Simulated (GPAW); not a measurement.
# BeTe (F-43m) in GPAW: settings compared, part 2 of 2

GPAW 26.7.0. The steps go on from the part before.

## Step 5: Equation of state, BLYP+D3

Contents of run.py:

```python
from ase.calculators.mixing import SumCalculator
from ase.eos import EquationOfState
from ase.io import Trajectory, read
from ase.units import GPa
from dftd3.ase import DFTD3
from gpaw import GPAW, PW, setup_paths

setup_paths.insert(0, '.')

atoms = read('POSCAR')

traj = Trajectory('eos.traj', 'w')
volumes, energies = [], []
for x in [0.94, 0.96, 0.98, 1.0, 1.02, 1.04, 1.06]:
    a = atoms.copy()
    a.set_cell(atoms.cell * x**(1 / 3), scale_atoms=True)
    calc = GPAW(mode=PW(800),
                xc='BLYP',
                kpts={'size': (8, 8, 8), 'gamma': True},
                occupations={'name': 'fermi-dirac', 'width': 0.05},
                nbands=11,
                convergence={'density': 1e-05, 'energy': 1e-05},
                eigensolver='davidson',
                maxiter=150,
                txt=f'eos-{x:.2f}.txt')
    a.calc = SumCalculator([calc, DFTD3(method='blyp', damping='d3zero')])
    energies.append(a.get_potential_energy())
    volumes.append(a.get_volume())
    p = -a.get_stress()[:3].mean() / GPa
    calc.write(f'eos-{x:.2f}.gpw')
    traj.write(a)
    print(f'{x:.2f} {volumes[-1]:10.4f} A^3 {energies[-1]:14.6f} eV {p:9.3f} GPa', flush=True)

v0, e0, B = EquationOfState(volumes, energies, eos='birchmurnaghan').fit()
print(f'V0 = {v0:.4f} A^3, E0 = {e0:.6f} eV, B0 = {B / GPa:.2f} GPa')
```

Contents of POSCAR:

```
BeTe
1.0
    0.0000000000      2.7700000000      2.7700000000
    2.7700000000      0.0000000000      2.7700000000
    2.7700000000      2.7700000000      0.0000000000
Te Be
1 1
Direct
    0.7500000000      0.7500000000      0.7500000000
    0.0000000000      0.0000000000      0.0000000000
```

Potentials or basis: PAW data sets generated in the run's folder for this functional, pw.

Started as:

```bash
> gpaw-setup -f BLYP Be Te
> OMP_NUM_THREADS=1 python run.py
```

The log of the run:

```text
__  _  _
 | _ |_)|_||  |
 |__||  | ||/\| - 26.7.0

Input parameters:
  mode=PW(ecut=800.0),
  convergence={'density': 1e-05, 'energy': 1e-05},
  eigensolver=Davidson(niter=2),
  kpts=MonkhorstPack(size=(8, 8, 8), gamma=True),
  maxiter=150,
  nbands=11,
  occupations=Occupations(name='fermi-dirac', width=0.05),
  xc=XC(name='BLYP')

Diagonalizing LCAO Hamiltonian
Converting LCAO to pw mode

                    Te

       Be

Atoms  # Å, Bohr magnetons
|   | symbol |        x |        y |        z |    initial magnetic moments |
|---|--------|----------|----------|----------|-----------------------------|
| 0 |     Te | 4.070180 | 4.070180 | 4.070180 | ( 0.0000,  0.0000,  0.0000) |
| 1 |     Be | 0.000000 | 0.000000 | 0.000000 | ( 0.0000,  0.0000,  0.0000) |

Unit cell  # Å
| periodic |        x |        y |        z |  lengths |    angles |
|----------|----------|----------|----------|----------|-----------|
|      yes | 0.000000 | 2.713454 | 2.713454 | 3.837403 | 60.000000 |
|      yes | 2.713454 | 0.000000 | 2.713454 | 3.837403 | 60.000000 |
|      yes | 2.713454 | 2.713454 | 0.000000 | 3.837403 | 60.000000 |

Number of symmetries: 24
Symmetry operations  # r_c * U_cc + t_c -> r_c
|    | kind |            matrix            |
|----|------|------------------------------|
|  0 |  E   |  1, 0, 0,  0, 1, 0,  0, 0, 1 |
|  1 |  σ   |  1, 0, 0,  0, 0, 1,  0, 1, 0 |
|  2 |  σ   |  1, 0,-1,  0, 1,-1,  0, 0,-1 |
|  3 |  C3  |  1, 0,-1,  0, 0,-1,  0, 1,-1 |
|  4 |  C3  |  1,-1, 0,  0,-1, 1,  0,-1, 0 |
|  5 |  σ   |  1,-1, 0,  0,-1, 0,  0,-1, 1 |
|  6 |  σ   |  0, 1, 0,  1, 0, 0,  0, 0, 1 |
|  7 |  C3  |  0, 1, 0,  0, 0, 1,  1, 0, 0 |
|  8 |  C2  |  0, 1,-1,  1, 0,-1,  0, 0,-1 |
|  9 |  S4  |  0, 1,-1,  0, 0,-1,  1, 0,-1 |
| 10 |  C3  |  0, 0, 1,  1, 0, 0,  0, 1, 0 |
| 11 |  σ   |  0, 0, 1,  0, 1, 0,  1, 0, 0 |
| 12 |  S4  |  0, 0,-1,  1, 0,-1,  0, 1,-1 |
| 13 |  C3  |  0, 0,-1,  0, 1,-1,  1, 0,-1 |
| 14 |  S4  |  0,-1, 1,  1,-1, 0,  0,-1, 0 |
| 15 |  C2  |  0,-1, 1,  0,-1, 0,  1,-1, 0 |
| 16 |  C3  |  0,-1, 0,  1,-1, 0,  0,-1, 1 |
| 17 |  S4  |  0,-1, 0,  0,-1, 1,  1,-1, 0 |
| 18 |  S4  | -1, 1, 0, -1, 0, 1, -1, 0, 0 |
| 19 |  C3  | -1, 1, 0, -1, 0, 0, -1, 0, 1 |
| 20 |  C3  | -1, 0, 1, -1, 1, 0, -1, 0, 0 |
| 21 |  S4  | -1, 0, 1, -1, 0, 0, -1, 1, 0 |
| 22 |  σ   | -1, 0, 0, -1, 1, 0, -1, 0, 1 |
| 23 |  C2  | -1, 0, 0, -1, 0, 1, -1, 1, 0 |

BZ-sampling:
  Number of BZ points: 512
  Number of IBZ points: 29

  Monkhorst-Pack size: [8, 8, 8]
  Monkhorst-Pack shift: [0.0625, 0.0625, 0.0625]

K-points  # in reciprocal-cell coordinates
|     |                                coordinates |     weight |
|-----|--------------------------------------------|------------|
|   0 | (  0.00000000,   0.00000000,   0.00000000) | 0.00195312 |
|   1 | (  0.12500000,   0.12500000,   0.00000000) | 0.01171875 |
|   2 | (  0.12500000,   0.12500000,   0.12500000) | 0.01562500 |
|   3 | (  0.25000000,   0.12500000,   0.12500000) | 0.02343750 |
|   4 | (  0.25000000,   0.25000000,   0.00000000) | 0.01171875 |
|   5 | (  0.25000000,   0.25000000,   0.12500000) | 0.04687500 |
|   6 | (  0.25000000,   0.25000000,   0.25000000) | 0.01562500 |
|   7 | (  0.37500000,   0.25000000,  -0.37500000) | 0.04687500 |
|   8 | (  0.37500000,   0.25000000,   0.12500000) | 0.04687500 |
|   9 | (  0.37500000,   0.25000000,   0.25000000) | 0.04687500 |
| ... |                                            |            |
|  28 | (  0.50000000,   0.50000000,   0.50000000) | 0.00781250 |

Plane wave coefficients: 2085
Cutoff: 800.0 eV

Spin-components: 1 (collinear spins)
Bands:           11
Projectors:      10
Spin-degeneracy: 2
Datatype:        complex128

Parallelization:
  kpt:    1
  domain: 1
  band:   1

Density:
  Valence electrons: 8.0
  Components: 1
  Grid points: [27 27 27]
  Charge: 0.0  # |e|

Potential:
  Grid points: [27 27 27]

species:
  Te:
    name:    Tellurium
    Z:       52.0
    valence: 6
    core:    46
    charge:  0.0  # [|e|]
    compensation charges:
      type: gauss
      rc: 0.36  # [Å]
      lmax: 2
    cutoffs:
      filter: 2.09  # [Å]
      core: 3.17  # [Å]
    projectors
    | kind |    occ | energy [eV] | rcut [Å] |
    |------|--------|-------------|----------|
    |   5s |  2.000 |     -14.974 |    1.180 |
    |   5p |  4.000 |      -5.797 |    1.196 |
    |    s |        |      12.238 |    1.180 |
    |    p |        |      21.414 |    1.196 |
    |    d |        |       0.000 |    1.238 |

    Using partial waves for Te as LCAO basis

  Be:
    name:    Beryllium
    Z:       4.0
    valence: 2
    core:    2
    charge:  0.0  # [|e|]
    compensation charges:
      type: gauss
      rc: 0.25  # [Å]
      lmax: 2
    cutoffs:
      filter: 1.42  # [Å]
      core: 1.77  # [Å]
    projectors
    | kind |    occ | energy [eV] | rcut [Å] |
    |------|--------|-------------|----------|
    |   2s |  2.000 |      -5.469 |    0.794 |
    |   2p |  0.000 |      -1.929 |    0.794 |
    |    s |        |      21.743 |    0.794 |
    |    p |        |      25.283 |    0.794 |
    |    d |        |       0.000 |    0.794 |

    Using partial waves for Be as LCAO basis

Reference energy: -185207.554749  # eV

eigensolver:
  Davidson
  Converge bands: occupied
  niter=2

density mixing:
  MSR1-Mixer
  Pratt-step length: 0.05
  Maximum mixing coefficient: 0.75
  Old densities: 10
  SVD Regularization: 0.005
  Good broyden scale: 1.0
  Trust region scale: 1.0
  Backstep threshold: 4.0
  History deletion threshold: 6.0
  Fourier metric: weight=20.0, sigma=0.015

occupation numbers:
  Fermi-Dirac:
    width: 0.0500  # eV

poisson solver:
  ecut: 6400.0  # eV

xc functional:
  name: BLYP with 2 nearest neighbor stencil

convergence criteria:
- Maximum integral of absolute [dens]ity change: 1e-05 electrons / valence electron
- Maximum [total energy] change in last 3 cyles: 1e-05 eV / valence electron
- Maximum integral of absolute [eigenst]ate change: 4e-08 eV^2 / valence electron
maximum number of iterations: 150

SCF iterations
|iter     | |      energy | eigst |  dens |
|---------|-|-------------|-------|-------|
|iter:   1| |   -6.527551 | -0.04 |       |
|iter:   2| |   -6.502175 | -1.84 | -0.86 |
|iter:   3| |   -6.314010 | -2.03 | -0.88 |
|iter:   4| |   -6.317961 | -3.24 | -1.61 |
|iter:   5| |   -6.319036 | -4.21 | -2.02 |
|iter:   6| |   -6.319066 | -5.21 | -2.88 |
|iter:   7| |   -6.319067c| -6.09 | -3.71 |
|iter:   8| |   -6.319067c| -6.92 | -4.28 |
|iter:   9| |   -6.319067c| -7.76c| -5.34c|

Converged in 9 steps
Energy contributions relative to reference atoms: (reference = -185207.554749)

Energy contributions:
  Kinetic:          29.155909
  Coulomb:         -25.682503
  Zero:              0.219757
  External:          0.000000
  Xc:              -10.012230
  Entropy:          -0.000000
  Spinorbit:         0.000000
  ----------------------------
  Free energy:      -6.319067
  Extrapolated:     -6.319067

dipole moment: (-0.302747, -0.302747, -0.302747)  # |e|*Ang

Fermi level: 7.608
Eigenvalues  # (at kpt = [0.000, 0.000, 0.000])
| band index |      eig [eV] | occ [0-2] |
|------------|---------------|-----------|
|          0 |        -6.346 |     2.000 |
|          1 |         6.670 |     2.000 |
|          2 |         6.670 |     2.000 |
|          3 |         6.670 |     2.000 |
|          4 |        10.329 |     0.000 |
|          5 |        10.329 |     0.000 |
|          6 |        10.329 |     0.000 |
|          7 |        11.541 |     0.000 |
|          8 |        15.434 |     0.000 |
|          9 |        18.206 |     0.000 |
|         10 |        18.384 |     0.000 |

Gap: 1.992 eV
Transition (v -> c):
  (s=0, k=0, n=3, [0.00, 0.00, 0.00]) -> (s=0, k=24, n=4, [0.50, 0.50, 0.00])
Direct/indirect transitions are different
Direct gap: 3.659 eV
Transition at: (s=0, k=0, n=3, [0.00, 0.00, 0.00])

Stress tensor  # eV/Ang^3
|         x |         y |         z |
|-----------|-----------|-----------|
| -0.076858 |  0.000000 |  0.000000 |
|  0.000000 | -0.076858 |  0.000000 |
|  0.000000 |  0.000000 | -0.076858 |

# Writing to eos-0.94.gpw (mode='')
```

What came out:

| Quantity | Value |
| --- | --- |
| Equilibrium volume | 22.70 Å³/atom (rough: see the caveat) |
| Bulk modulus | 53 GPa (rough) |

Energy against volume, from the lowest point:
```tsv
volume (Å³/atom)	energy (meV/atom)
19.979	65.68
20.404	45.12
20.829	28.90
21.254	16.61
21.679	7.90
22.104	2.46
22.529	0.00
```

Caveat: the minimum lies near or beyond the end of the volumes run. Spin-orbit coupling is left out, which matters for the levels of Te.
